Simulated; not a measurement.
# CuI: how the axes shrink under pressure

CuI, P6_3mc, a = 4.188 Å, c = 6.896 Å. This isn't the usual stable structure of the compound. The program: PBEsol, PAW, 420 eV, Γ-centred 6×6×4 mesh on 4 atoms, Gaussian smearing 0.02 eV; no spin polarisation. Cell and atoms are relaxed at each pressure, and no other structure is tried, so the rows at high pressure may lie past a change of phase. y = 100 ln(c/c0) with c0 = 6.8957 Å, so nearly a change in per cent. The pressures are the targets, met within 0.02 GPa.

```tsv
P (GPa)	y	100 ln(a/a0)
-3.0	2.27	2.56
0.0	0.00	0.00
3.0	?	?
8.0	-3.36	-4.31
15.0	-4.89	-7.01
30.0	-5.66	-11.86
60.0	-0.06	-22.35
```

Question: Fit y = c1 P + c2 P² to the other rows, give the linear compressibility along c, and predict the missing y.

Answer: Least squares on the rows shown. y = −0.4167 P + 0.006963 P². The linear compressibility along c is −c1/100 = 4.17 per TPa, against 4.72 along a from the same fit to the last column (its missing entry is -1.87): the crystal is about as stiff along both at low pressure, though at 60 GPa 100 ln(a/a0) is -22.4 and y -0.1. The runs next to zero pressure give 6.42 and 7.41, so a parabola over the whole range misstates the start. With a term in P³ added, the coefficient of P becomes -0.5423, 30 % more, which shows how far this figure hangs on the form. At P = 3.0 the fit asked for gives -1.19. The run gave -1.57, so the fit is 0.38 too high, within the rms miss on the fitted rows (0.55): the form describes this series only roughly.

Where the gap has closed, the smearing of 0.02 eV or less is narrow for a metal on this mesh. The mesh isn't the same in all rows (6×6×4, 12×12×4).

Cost: 13 of the runs behind this (inputs of 4 atoms) needed 19 s to 2.3 min of wall time each (median 32 s), on one thread of AMD EPYC 7R43 (Zen 3) or Arm Neoverse V1. For example: PBEsol cell relaxation, 59 s. Launch command: `dft run input.yaml --threads 1 --pin off --max-ram 2560MiB --backend cpu --events-out ev --progress --plain --runs-dir out`. The hosts were shared with other jobs. The program was a development build.
